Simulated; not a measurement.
Input and command of a plane-wave DFT calculation:

```yaml
crystal:
  lattice:
    - [3.331965936, 0.0, 0.0]
    - [-1.665982968, 2.8855671451, 0.0]
    - [0.0, 0.0, 4.9097003052]
  atoms:
    - { symbol: Al, position: [0.0, 0.0, 1.0034857224] }
    - { symbol: Ga, position: [0.6666666667, 0.3333333333, 0.5025219168] }
    - { symbol: "N", position: [0.6666666667, 0.3333333333, 0.1078741375] }
    - { symbol: "N", position: [0.0, 0.0, 0.6225182334] }
basis:
  ecutwfc: 500
kpoints:
  mp_grid: { grid: [12, 12, 6] }
hamiltonian:
  xc: r2scan
scf:
  occupations: { method: gaussian, width: 0.02 }
output:
  forces: true
  stress: true
  eigenvalues: true
relax:
  adjacent_minimum: "off"
  f_tol: 0.008
  max_steps: 40
  cell: { stress_tol: 0.015, fix: [a, b, gamma] }
```

```bash
dft run input.yaml --threads 1 --pin off --max-ram 2560MiB --backend cpu --events-out ev --progress --plain --runs-dir out
```

Processor: Arm Neoverse V1, 1 thread, on a host shared with other jobs.

Task: Estimate time, memory and problem size.

Result: About 120 s on 1 thread of Arm Neoverse V1, on a shared host, peak memory 0.52 GiB. It solves 17 bands at 100 k points (the mesh reduced by the symmetry that the task leaves, which can be less than the crystal's) with about 1181 plane waves (on the last cell), in 34 SCF iterations over 6 ionic steps.
